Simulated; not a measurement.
# Calculated with an electronic-structure code: SrMg₂Sb₂, relaxation

The command:

```bash
dft run input.yaml --threads 2 --pin off --max-ram 3584MiB --backend cpu --events-out ev --progress --plain --runs-dir out
```

Input:

```yaml
crystal:
  lattice:
    - [4.70368116, 0.0, 0.0]
    - [-2.35184058, 4.07350798, 0.0]
    - [0.0, 0.0, 7.83613266]
  atoms:
    - { symbol: Mg, position: [0.3333, 0.6667, 0.6286] }
    - { symbol: Mg, position: [0.6667, 0.3333, 0.3714] }
    - { symbol: Sb, position: [0.3333, 0.6667, 0.2571] }
    - { symbol: Sb, position: [0.6667, 0.3333, 0.7429] }
    - { symbol: Sr, position: [0.0, 0.0, 0.0] }
  symmetry: { tolerance: 0.0003 }
kpoints:
  mp_grid: { grid: [6, 6, 4], shift: [0, 0, 0] }
magnetization:
  spin_polarized: false
scf:
  occupations: { method: fermi_dirac, width: 0.0347 }
  lower_state_search: "off"
hamiltonian:
  pseudopotentials: { kind: paw }
  xc: r2scan
basis:
  ecutwfc: 500
  fft_grid_basis: typed
relax:
  max_steps: 80
  f_tol: 0.03
output:
  forces: true
  stress: true
  eigenvalues: true
  bader: true
  populations: true
  elf: true
  write_potential: true
  volumetric_format: npy
  dos:
    e_range: [-12, 8]
    de: 0.05
    projected: { site_lists: { Mg: [Mg], Sb: [Sb], Sr: [Sr] } }
  write_density: true
checkpoint:
  read: saved_state
```

Origin of the cell: a database entry, scaled a little.

The saved state is a converged single point of the same cell.

Steps:

| step | ΔF (meV/atom) | max force component (eV/Å) | SCF iterations | step was |
| --- | --- | --- | --- | --- |
| 1 | 0.0 | 0.044 | 5 | accepted |
| 2 | -0.1 | 0.038 | 5 | accepted |
| 3 | -0.1 | 0.001 | 4 | accepted |

Step 1, with forces in eV/Å:

```xyz
5
Lattice="4.704 0.000 0.000 -2.352 4.074 0.000 0.000 0.000 7.836" Properties=species:S:1:pos:R:3:forces:R:3 pbc="T T T" step=1
Mg    0.000    2.716    4.926    0.000    0.000   -0.044
Mg    2.352    1.358    2.910    0.000    0.000    0.044
Sb    0.000    2.716    2.015    0.000    0.000    0.038
Sb    2.352    1.358    5.821    0.000    0.000   -0.038
Sr    0.000    0.000    0.000    0.000    0.000    0.000
```

Step 2, with forces in eV/Å:

```xyz
5
Lattice="4.704 0.000 0.000 -2.352 4.074 0.000 0.000 0.000 7.836" Properties=species:S:1:pos:R:3:forces:R:3 pbc="T T T" step=2
Mg    0.000    2.716    4.916    0.000    0.000    0.007
Mg    2.352    1.358    2.921    0.000    0.000   -0.007
Sb    0.000    2.716    2.024    0.000    0.000   -0.038
Sb    2.352    1.358    5.812    0.000    0.000    0.038
Sr    0.000    0.000    0.000    0.000    0.000    0.000
```

Step 3, with forces in eV/Å:

```xyz
5
Lattice="4.704 0.000 0.000 -2.352 4.074 0.000 0.000 0.000 7.836" Properties=species:S:1:pos:R:3:forces:R:3 pbc="T T T" step=3
Mg    0.000    2.716    4.916    0.000    0.000    0.001
Mg    2.352    1.358    2.920    0.000    0.000   -0.001
Sb    0.000    2.716    2.019    0.000    0.000    0.001
Sb    2.352    1.358    5.817    0.000    0.000   -0.001
Sr    0.000    0.000    0.000    0.000    0.000    0.000
```

```
Free energy lowered by  : 0.1 meV/atom
Final pressure          : 0.51 GPa
Relaxation steps listed : 3
Gap on the mesh         : 1.35 eV
```

Caveats: no spin-orbit coupling, though heavy elements are present; the SCF threshold is looser than advised for a stress; the relaxation held the start's symmetry, so the end may be a saddle point.

The run took 56 s on 2 threads of Arm Neoverse V1, with other jobs on the host, peak memory 0.87 GiB, from a saved density.
